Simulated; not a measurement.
## K2PdC4S4N4: what each run costs

Cell: 30 atoms, space group P2_1/c, a = 4.280 Å, b = 12.900 Å, c = 11.110 Å, α = 90.00°, β = 98.20°, γ = 90.00°.

All runs are DFT with the program on 1 thread of Arm Neoverse V2 (aarch64; 60 cores open to the job, memory cap 3.0 GiB, no GPU), a shared host.

Q: Rank the runs by wall time, shortest first.
A. single point, PBE, 420 eV, 7×3×3 k-points, smearing 0.02 eV
B. single point at relaxed positions, r2SCAN, 500 eV, 7×3×3 k-points, smearing 0.02 eV
C. relaxation of the ions, PBE, 420 eV, 7×3×3 k-points, smearing 0.02 eV

A: A (3.6 min, 1.6 GiB), B (6.2 min, 2.6 GiB), C (13 min, 1.8 GiB).
